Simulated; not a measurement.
One structure, 3 elements: HgS, HgSe, HgTe

Plane-wave DFT with scalar-relativistic PAW potentials, cutoff 420 eV, Γ-centred meshes chosen by cell and gap, Gaussian smearing with energies taken to zero width. Every cell was relaxed (cell and atoms) in a run of its own, within the symmetry of its start. Functional: PBEsol.

All members share space group P6_3mc and the same sites; only the element on one set of sites changes (S, Se, Te). Members needn't be the stable form of their composition. Energies over the elements, where given, are against the elements' standard states in the same functional (H₂, N₂, O₂ and halogens uncorrected, Hg as a solid). The first member:

Space group P6_3mc (No. 186). a = 4.157 Å, b = 4.157 Å, c = 6.779 Å, α = 90.00°, β = 90.00°, γ = 120.00°
```
atom site symmetry x y z
  Hg    2b       3m.  0.6667  0.3333  0.4991
   S    2b       3m.  0.6667  0.3333  0.8759
```

| compound | V (Å³/atom) | a (Å) | c (Å) | energy over elements (eV/atom) |
| --- | --- | --- | --- | --- |
| HgS | 25.36 | 4.157 | 6.779 | -0.184 |
| HgTe | 34.50 | 4.596 | 7.542 | -0.137 |

Predict the member with Se.

V (Å³/atom) 28.86, a (Å) 4.337, c (Å) 7.089, energy over elements (eV/atom) -0.200. Interpolating linearly in period between S and Te would give 29.93 Å³/atom (3.7 % too large), with -0.161 eV/atom over the elements. Over the whole series the volume grows at each step down the group; none has a gap on the mesh: filled and empty bands just touch, as in a zero-gap semiconductor; binding against the elements is strongest for Se.

Spin-orbit coupling is left out, which matters for the bands of heavy elements.

Cost: 7 timed runs behind this took 3.1 s to 3.2 min of wall time each (median 6.6 s), on 1 to 8 threads of Arm Neoverse V1 or Arm Neoverse V2 (where recorded). Launch command of the longest: `dft run input.yaml --threads 1 --pin off --max-ram 2560MiB --backend cpu --events-out ev --progress --plain --runs-dir out`. Some hosts were shared, and the program was a development build.
